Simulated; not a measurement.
# TiAu under changes of volume

One of the cells (17.228 Å³/atom); the others are scaled copies at fixed shape and fractional positions:

```
Au Ti
1.0
     3.25400    0.00000    0.00000
     0.00000    3.25400    0.00000
     0.00000    0.00000    3.25400
Au Ti
1 1
Direct
  0.00000 0.00000 0.00000
  0.50000 0.50000 0.50000
```

Measurements of this composition are mostly on another form, of space group No. 51.

- Program: an electronic-structure code
- Functional: r2SCAN
- Potentials or basis: built-in PAW
- Cutoff: 500 eV (not typed: the program's choice for these potentials)
- k mesh: 8 × 8 × 8
- Occupations: fermi-dirac, width 0.05 eV
- Spin: no spin polarisation

| volume (Å³/atom) | energy over the lowest point (meV/atom) | pressure (GPa) |
| --- | --- | --- |
| 16.194 | 20.86 | 8.8 |
| 16.538 | ? | ? |
| 16.883 | 0.00 | 1.4 |
| 17.228 | 0.63 | -1.7 |
| 17.572 | 7.57 | -4.5 |
| 17.917 | 20.13 | -7.0 |
| 18.261 | 37.68 | -9.2 |

**Question.** What does the run at 16.538 Å³/atom give?

**Answer.** Energy over the lowest point 6.47 meV/atom; pressure 4.9 GPa.

Worked out: A Birch-Murnaghan fit of order 3 (a polynomial in V^(-2/3)) to the other rows has its minimum at 17.02 Å³/atom with B0 = V·E''(V) = 155 GPa and B' = 4.7. It gives 6.47 meV/atom at 16.538 Å³/atom, against the run's 6.47, and -dE/dV = 4.8 GPa, against 4.9.

Energies are extrapolated to zero smearing.

Caveats: the PAW data sets come from PBE, with cores solved anew for the run's functional, which leaves a small shift of forces and pressure.

Timing: 7 timed runs behind this (r2SCAN single point; inputs of 2 atoms) took 1.2 to 1.8 s of wall time each (median 1.5 s), on 2 threads of Intel Xeon Platinum 8488C (Sapphire Rapids). Launch command: `dft run input.yaml --threads 2 --pin off --max-ram 5632MiB --backend cpu --events-out ev --progress --plain --runs-dir out`. The hosts were shared with other jobs. The program was a development build.
